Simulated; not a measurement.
**CdBr2 under strains and displacements**

All numbers below come from DFT PBE, scalar-relativistic, plane waves, PAW.

Cutoff 420 eV; k points 9×9×9 on the computed 3-atom cell (Γ-centred); Gaussian smearing, width 0.02 eV; no spin polarisation.

Reference cell:

```
Cd Br
1.0
     1.97500    1.14027    6.22333
    -1.97500    1.14027    6.22333
     0.00000   -2.28053    6.22333
Cd Br
1 2
Direct
  0.00000 0.00000 0.00000
  0.25000 0.25000 0.25000
  0.75000 0.75000 0.75000
```

Each variant moves atoms of this cell by the vectors given, if any (Å), and then applies a symmetric strain (tensor components, Cartesian axes). The reference cell isn't relaxed at this level. Energies are per atom at zero smearing, counted from the lowest variant. Pressure is positive in compression.

1. strain (xx yy zz yz xz xy, %) -1.27 2.69 0.77 -0.48 -0.73 -0.58; moves: Cd1 (0.005, -0.020, 0.048); Br2 (0.008, 0.029, 0.029); Br3 (-0.013, -0.009, -0.078)
2. strain (xx yy zz yz xz xy, %) -0.76 -1.88 3.18 1.58 1.15 -0.14; moves: Cd1 (-0.005, -0.093, -0.100); Br2 (-0.044, 0.082, 0.178); Br3 (0.049, 0.011, -0.078)
3. strain (xx yy zz yz xz xy, %) 2.47 2.47 5.47 0.00 0.00 0.00; moves: Br2 (0.000, 0.000, 0.184); Br3 (0.000, 0.000, -0.184)
4. strain (xx yy zz yz xz xy, %) -2.56 -2.56 -4.06 0.00 0.00 0.00; moves: Br2 (0.000, 0.000, -0.073); Br3 (0.000, 0.000, 0.073)
5. strain (xx yy zz yz xz xy, %) -2.40 -2.40 0.60 0.00 0.00 0.00; moves: Br2 (0.000, 0.000, 0.037); Br3 (0.000, 0.000, -0.037)

Order the variants by energy, lowest first.

3 (0.0 meV/atom), 1 (12.2 meV/atom), 5 (54.5 meV/atom), 4 (68.4 meV/atom), 2 (110.1 meV/atom).

Order them by pressure, highest first.

2 (7.90 GPa), 4 (7.22 GPa), 5 (7.14 GPa), 1 (3.88 GPa), 3 (3.16 GPa).

 Each cell of CdBr2 holds layers, and where no dispersion correction was added their binding is poorly described.

Run times: 5 timed runs behind this (PBE single point; inputs of 3 atoms) took 5 to 44 s of wall time each (median 7.6 s), on one thread (processor not recorded). The program was a development build.
